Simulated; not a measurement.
Runs of the program on CuF2. Symmetry: P4/mmm, No. 123, tetragonal system. The conventional cell has a = 3.747 Å, b = 3.747 Å, c = 3.607 Å, α = 90.00°, β = 90.00°, γ = 90.00°. Around Cu (site symmetry 4/mmm) lie 4 F at 1.87 Å. Around F (site symmetry mmm) lie 2 Cu at 1.87 Å. The cell comes from a database or a generator and needn't be the stable form of this composition.

| task | level | potentials or basis | k mesh | cutoff (eV) | smearing | basis error allowed | mesh quality | gap on the mesh (eV) | pressure (GPa) |
| --- | --- | --- | --- | --- | --- | --- | --- | --- | --- |
| band structure | LDA | all-electron LAPW, scalar-relativistic | 7 × 7 × 7 | 455 | fermi-dirac 0.05 eV | 0.002 eV/atom | not flagged | - | -6.7 |
| single point | PBEsol | all-electron LAPW, scalar-relativistic | 4 × 4 × 4 | 456 | fermi-dirac 0.03 eV | 0.002 eV/atom | coarse | none | -3.1 |
| band structure | PBEsol | all-electron LAPW, scalar-relativistic | 7 × 7 × 7 | 456 | fermi-dirac 0.05 eV | 0.002 eV/atom | not flagged | - | -3.1 |
| density of states | PBEsol | all-electron PAW datasets made for the crystal | 7 × 7 × 7 | 500 | fermi-dirac 0.05 eV | - | not flagged | none | -3.1 |
| band structure | r2SCAN | all-electron LAPW, scalar-relativistic | 7 × 7 × 7 | 456 | fermi-dirac 0.05 eV | 0.002 eV/atom | not flagged | - | (a) |
| phonons | PBEsol | all-electron LAPW, scalar-relativistic | 7 × 7 × 7 | 487 | fermi-dirac 0.05 eV | 0.002 eV/atom | not flagged | none | - |
| elastic constants | PBEsol | all-electron LAPW, scalar-relativistic | 5 × 5 × 5 | 487 | fermi-dirac 0.05 eV | 0.002 eV/atom | coarse | none | -3.1 |

Alike in all rows: no spin polarisation; cell as given.

Question: Fill in the values left out.

Answer: (a) -3.2.

Caveats: some runs use coarse meshes; an odd number of electrons without spin polarisation forces a metal; a magnetic or distorted state may lie lower; the run has no spin polarisation; semilocal functionals often make such compounds metallic where correlation or magnetic order opens a gap, which also shifts bond lengths; the k mesh is thin for a metal, which can move the energy by tens of meV per atom (some runs); a metal's response needs a denser mesh (some runs); the program warned that the printed levels may be off, so bands, gaps and densities of states are rough (some runs).

A gap of «none» marks a metal or a gap under the smearing width.

The runs don't all hold the same shells in valence.

Cost: 7 timed runs behind this needed 6.4 s to 1.9 min of wall time each (median 17 s), on 2 threads of Arm Neoverse V2. Of these: PBEsol single point (3 atoms), 6.4 s; LDA band structure (3 atoms), 17 s; PBEsol band structure (3 atoms), 17 s; r2SCAN band structure (3 atoms), 19 s; PBEsol elastic-constant run (3 atoms), 82 s; PBEsol phonon run, 1.9 min. Launch command: `dft run input.yaml --threads 2 --pin off --max-ram 8192MiB --backend cpu --events-out ev --progress --plain --runs-dir out`. This isn't a like-for-like benchmark. The hosts were shared, so the times are rough. The program was a development build.
